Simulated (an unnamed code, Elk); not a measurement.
MoP: Kohn–Sham core eigenvalues

```
Mo P
1.0
     3.22300    0.00000    0.00000
    -1.61150    2.79120    0.00000
     0.00000    0.00000    3.19100
Mo P
1 1
Direct
  0.00000 0.00000 0.00000
  0.33333 0.66667 0.50000
```

Atom numbers follow the list: Mo1, P2.

The cell is COD entry 1539074, as deposited and not checked against the literature; nothing was relaxed.

Spin polarisation is left out, and whether a magnetic state lies lower isn't shown here.

Level of theory: DFT, PBE, all-electron APW+lo, Dirac cores, scalar-relativistic bands (Elk 11.2.3 with local patches).

The runs use a Γ-centred 12×12×10 k mesh, Fermi–Dirac smearing of 0.0272 eV, R·Kmax = 8 on the mean sphere radius, lmax = 10, no spin polarisation; Elk's stock basis has no local orbital for empty d or f shells, so empty levels can lie too high; the unnamed code's LAPW agrees with Elk's plain run of this crystal in finding no gap (where the two part, Elk's levels and gaps are left out).

Levels are Kohn–Sham eigenvalues in eV below the Fermi level. Cores are solved by the Dirac equation on point nuclei, without Breit or QED terms; the bands are scalar-relativistic. These are initial-state values: measured binding energies are usually larger (except deep s levels of the heaviest atoms), while splittings and shifts carry over better.

Mo1 (sphere radius 2.30 bohr, 39.70 e inside): 1s 19810.3, 2s 2794.9, 2p1/2 2570.8, 2p3/2 2464.3, 3s 473.26, 3p1/2 388.02, 3p3/2 370.47, 3d3/2 219.85, 3d5/2 216.53

(1) List the core levels of P2.

(2) What are the spin–orbit splittings of the core shells of Mo1?

Shifts from these values (positive: deeper below the Fermi level) under changes of the run:

```tsv
change	Mo1 1s (eV)	Mo1 3d5/2 (eV)	P2 1s (eV)	P2 2p3/2 (eV)
functional AM05	-25.64	+0.05	-7.34	-0.16
volume scaled by 0.95	-0.16	-0.13	-0.03	+0.02
functional revPBE	+0.98	-0.01	?	+0.03
volume scaled by 1.05	+0.14	+0.11	?	-0.01
```

(3) What belongs in the row "volume scaled by 1.05", column "P2 1s (eV)"?

(4) What belongs in the row "functional revPBE", column "P2 1s (eV)"?

## Answers

(1) 1s 2078.9, 2s 169.08, 2p1/2 120.17, 2p3/2 119.25.

(2) 2p 106.5 eV, 3p 17.5 eV, 3d 3.3 eV.

(3) +0.03.

(4) +0.49.

Wall times with 2 atoms in the input: unnamed code, 47 s, on one thread of Arm Neoverse N1 or Intel Xeon Platinum 8488C (Sapphire Rapids), where recorded. The times give a sense of scale. Some hosts were shared, and the unnamed code was a development build.
